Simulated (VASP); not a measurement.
# BN: how does this run end? (charged layer)

BN, sheet, 2 atoms in the cell. PBE; PAW potentials N, B (PBE set).

INCAR.step1:
```
SYSTEM = BN
PREC = Accurate
ENCUT = 525
EDIFF = 1E-6
ISMEAR = 0
SIGMA = 0.05
LREAL = .False.
LASPH = .True.
ALGO = Normal
NELM = 150
LWAVE = .False.
LCHARG = .False.
GGA = PE
KPAR = 4
KERNEL_TRUNCATION/LTRUNCATE = .True.
KERNEL_TRUNCATION/IDIMENSIONALITY = 2
KERNEL_TRUNCATION/ISURFACE = 1
KERNEL_TRUNCATION/LCOARSEN = .False.
```

INCAR.step2, as INCAR.step1 but for:
```
+ NELECT = 7.98
```

INCAR.step3 changes the same tag again: NELECT = 7.99.

KPOINTS:
```
Automatic mesh
0
Gamma
  15 15 1
  0 0 0
```

POSCAR:
```
BN
1.0
    2.5124399597      0.0000000000      0.0000000000
   -1.2562199798      2.1758368306      0.0000000000
    0.0000000000      0.0000000000     14.0000000000
N B
1 1
Direct
    0.0000000000      0.0000000000      0.5000000000
    0.3333333334      0.6666666666      0.5000000000
```

Commands (each step's output is kept before the next begins):
```
cat potpaw_PBE.64/N/POTCAR potpaw_PBE.64/B/POTCAR > POTCAR
cp INCAR.step1 INCAR
mpirun -np 4 vasp_std > vasp.out
rm WAVECAR CHG
cp INCAR.step2 INCAR
mpirun -np 4 vasp_std > vasp.out
rm WAVECAR CHG
cp INCAR.step3 INCAR
mpirun -np 4 vasp_std > vasp.out
```

## Answer

The run ends normally, but its results are wrong: energies over the neutral cell off by up to 0.1232 eV.

Cause: truncation along an axis in the plane. ISURFACE names the axis normal to the slab, along which the Coulomb kernel is cut.

Changes that mend it:
```
(all steps)
- KERNEL_TRUNCATION/ISURFACE = 1
+ KERNEL_TRUNCATION/ISURFACE = 3
```

The working inputs serve as the yardstick here. Their own meshes and cutoffs needn't be converged.

Run times: 3 timed runs behind this (inputs of 2 atoms) needed 37 s to 7.4 min of wall time each, on 4 MPI ranks of Intel Xeon 6975P-C (Granite Rapids). Of these: PBE relaxation, 7.4 min. The hosts were shared with other jobs, which can slow a run.
